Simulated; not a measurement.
**Calculated with an electronic-structure code: BaTiS3, relaxation**

Run with:

```bash
dft run input.yaml --threads 2 --pin off --max-ram 3584MiB --backend cpu --events-out ev --progress --plain --runs-dir out
```

input.yaml:

```yaml
crystal:
  lattice:
    - [6.85087788, 0.0, 0.0]
    - [-3.42543894, 5.93303461, 0.0]
    - [0.0, 0.0, 5.85740935]
  atoms:
    - { symbol: Ba, position: [0.6667, 0.3333, 0.25] }
    - { symbol: Ba, position: [0.3334, 0.6667, 0.75] }
    - { symbol: S, position: [0.1667, 0.8333, 0.25] }
    - { symbol: S, position: [0.3334, 0.1667, 0.75] }
    - { symbol: S, position: [0.1667, 0.3334, 0.25] }
    - { symbol: S, position: [0.8333, 0.1667, 0.75] }
    - { symbol: S, position: [0.6666, 0.8333, 0.25] }
    - { symbol: S, position: [0.8333, 0.6666, 0.75] }
    - { symbol: Ti, position: [0.0, 0.0, 0.5] }
    - { symbol: Ti, position: [0.0, 0.0, 0.0] }
  symmetry: { tolerance: 0.0003 }
kpoints:
  mp_grid: { grid: [6, 6, 6], shift: [0, 0, 0] }
magnetization:
  spin_polarized: false
scf:
  occupations: { method: fermi_dirac }
  lower_state_search: "off"
hamiltonian:
  pseudopotentials: { kind: paw }
  xc: r2scan
basis:
  ecutwfc: 500
  fft_grid_basis: typed
relax:
  max_steps: 40
  cell: { p_target: 0.0 }
  f_tol: 0.03
output:
  forces: true
  stress: true
  eigenvalues: true
  bader: true
  populations: true
  elf: true
  write_potential: true
  volumetric_format: npy
  dos:
    e_range: [-12, 8]
    de: 0.05
    projected: { site_lists: { Ba: [Ba], S: [S], Ti: [Ti] } }
checkpoint:
  read: saved_state
```

Origin of the cell: a database entry, scaled a little.

The smearing width isn't typed, so it takes its default of 0.1 eV.

The saved state is a converged single point of the same cell.

Steps («new basis» is an SCF on plane waves selected anew at the same cell):

```tsv
step	ΔF (meV/atom)	max force component (eV/Å)	P (GPa)	volume (Å³)	SCF iterations	step was
1	0.0	0.529	-2.47	238.08	7	accepted
2	-7.2	0.193	0.37	232.78	7	accepted
3	-8.0	0.029	0.09	231.47	6	accepted
4	-8.0	0.000	-0.01	232.34	7	accepted
5	-8.0	0.000	-0.02	232.34	6	new basis
```

The starting structure.

Space group P6_3/mmc (No. 194); the run's cell has a = 6.851 Å, b = 6.851 Å, c = 5.857 Å, α = 90.00°, β = 90.00°, γ = 120.00°. Shortest distances: S–Ti 2.46 Å, Ti–Ti 2.93 Å, S–S 3.42 Å, Ba–S 3.43 Å.

The relaxed structure.

Space group P6_3/mmc (No. 194); the run's cell has a = 6.782 Å, b = 6.782 Å, c = 5.832 Å, α = 90.00°, β = 90.00°, γ = 120.00°. Shortest distances: S–Ti 2.43 Å, Ti–Ti 2.92 Å, S–S 3.36 Å, Ba–S 3.39 Å.

```
CELL_PARAMETERS angstrom
6.78238 0.00000 0.00000
-3.39119 5.87371 0.00000
0.00000 0.00000 5.83221
ATOMIC_POSITIONS crystal
Ba 0.66667 0.33333 0.25000
Ba 0.33333 0.66667 0.75000
S 0.16505 0.83495 0.25000
S 0.33011 0.16505 0.75000
S 0.16505 0.33011 0.25000
S 0.83495 0.16505 0.75000
S 0.66989 0.83495 0.25000
S 0.83495 0.66989 0.75000
Ti 0.00000 0.00000 0.50000
Ti 0.00000 0.00000 0.00000
```

```yaml
Free_energy_lowered_by: 8.0 meV/atom
Volume_change: -2.41 %
Final_pressure: -0.02 GPa
Relaxation_steps_listed: 5
Formation_energy_elements_under_the_same_functional_gases_as_molecules_uncorrected: -1.940 eV/atom
```

Caveats: no moments, though an odd count or open d shells may carry them; the relaxation held the start's symmetry, so the end may be a saddle point.

The run took 2.7 min on 2 threads of Arm Neoverse V2, on a shared host, peak memory 1.1 GiB, from a saved density.
